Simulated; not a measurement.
Calculated O-17 nuclear quadrupole resonance for P₂O₅

Cell: a structure deposited in the COD, its atoms then relaxed with r2SCAN in this cell.

Space group Pnma (No. 62); a = 9.2300, b = 4.9400, c = 7.1800 Å.

```
site  Wyckoff  site symmetry       x       y       z
  P1       4c            .m.  0.7420  0.2500  0.2102
  P5       4c            .m.  0.9014  0.2500  0.8470
  O9       4c            .m.  0.8610  0.2500  0.3406
 O13       4c            .m.  0.7753  0.2500  0.9942
 O17       8d              1  0.6363  0.9984  0.2183
 O25       4c            .m.  0.0508  0.2500  0.9115
```

One atom of each set is listed.

Level of theory: DFT, r2SCAN, plane waves and PAW, scalar-relativistic, 500 eV cutoff, Γ-centred 3×5×4 k-points, Fermi–Dirac smearing 0.01 eV.

O-17: I = 5/2, Q = -25.58 mb (year-2017 value). Static lattice, zero field.

Q: Predict the zero-field O-17 lines of each site.

A: For I = 5/2 and η = 0 the lines are 3|C_Q|/20 and twice that; η pulls their ratio below 2.

```json
{"site": "O9", "atoms": "4", "V_zz (10²¹ V/m²)": "7.05", "C_Q (MHz)": "-4.36", "η": "0.18", "line frequencies (MHz)": "0.676, 1.30"}
{"site": "O13", "atoms": "4", "V_zz (10²¹ V/m²)": "15.16", "C_Q (MHz)": "-9.38", "η": "0.24", "line frequencies (MHz)": "1.49, 2.78"}
{"site": "O17", "atoms": "8", "V_zz (10²¹ V/m²)": "15.30", "C_Q (MHz)": "-9.46", "η": "0.24", "line frequencies (MHz)": "1.50, 2.81"}
{"site": "O25", "atoms": "4", "V_zz (10²¹ V/m²)": "8.20", "C_Q (MHz)": "-5.07", "η": "0.19", "line frequencies (MHz)": "0.790, 1.51"}
```

At O9 and O25 V_zz points along its bond to P (within 2°) in each case. At O13 and O17 V_zz runs parallel to the line that joins its two neighbours (within 2°) in each case.

The database positions were far from equilibrium, so the relaxed structure may not be the compound's real one.

The relaxation (7 steps) took 5.1 min of wall time (20 min of CPU time) and 2.4 GiB at its peak, on 4 threads of Arm Neoverse N1 (aarch64; 36 cores open to the job, memory cap 8.0 GiB, no GPU), a shared host with a load of 0.9 a core.
